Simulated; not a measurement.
Runs of the program on TePb. Symmetry: Fm-3m, No. 225, cubic system. The conventional cell has a = 6.462 Å, b = 6.462 Å, c = 6.462 Å, α = 90.00°, β = 90.00°, γ = 90.00°. Pb (site symmetry m-3m) is surrounded by 6 Te at 3.23 Å. Around Te (site symmetry m-3m) lie 6 Pb at 3.23 Å.

| task | level | spin | cell | k mesh | cutoff (eV) | points for each segment of the path | mesh quality | pressure (GPa) | V0 of scaled cells (Å³/atom) | relaxed volume (Å³/atom) | B0 (GPa) |
| --- | --- | --- | --- | --- | --- | --- | --- | --- | --- | --- | --- |
| band structure | PBE-EpsX | off | as given | 4 × 4 × 4 | 420 | 4 | coarse | 2.0 | - | - | - |
| band structure | BLYP | off | as given | 7 × 7 × 7 | 420 | 14 | not flagged | (a) | - | - | - |
| equation of state | PBEsol | SOC, no magnetisation | as given | 7 × 7 × 7 | 420 | - | not flagged | - | 33.21 | - | 43 |
| equation of state | r2SCAN | SOC, no magnetisation | as given | 7 × 7 × 7 | 500 | - | not flagged | - | 34.73 | - | 41 |
| relaxation of cell and atoms | RPBE+D4 | off | relaxed | 7 × 7 × 7 | 420 | - | not flagged | 0.0 | - | 33.73 | - |
| relaxation of cell and atoms | exchange-only PBE | off | relaxed | 7 × 7 × 7 | 420 | - | not flagged | 0.0 | - | (b) | - |
| band structure | exchange-only PBE | off | as given | 7 × 7 × 7 | 420 | 14 | not flagged | 10.2 | - | - | - |

Alike in all rows: potentials or basis built-in PAW; smearing fermi-dirac 0.05 eV.

Task: Fill in the values left out.

Result: (a) 5.3; (b) 43.30.

Caveats: some runs use coarse meshes; the PAW data sets come from PBE, with cores solved anew for the run's functional, which leaves a small shift of forces and pressure (some runs); the plane-wave basis is chosen anew once the cell has moved, so the energies of steps on either side of that aren't comparable (some runs); the thresholds are loose for stress (some runs); the PAW data sets were made with another functional, which shifts forces and pressure a little (some runs); the volume moved by over 15 % (some runs).

Runs at the PBE level aren't shown here.

Cost: 7 timed runs behind this (inputs of 2 atoms) took 1.9 s to 3 min of wall time each (median 4.8 s), on 2 threads of Arm Neoverse V1. For example: RPBE+D4 cell relaxation, 1.9 s; BLYP band structure, 3.2 s; PBEsol equation of state with spin-orbit coupling, 48 s; r2SCAN equation of state with spin-orbit coupling, 94 s; PBE-EpsX band structure, 3 min. Launch command of the longest: `dft run input.yaml --threads 2 --pin off --max-ram 5632MiB --backend cpu --events-out ev --progress --plain --runs-dir out`. Each time covers all that its run computed. The hosts were shared with other jobs. The program was a development build.
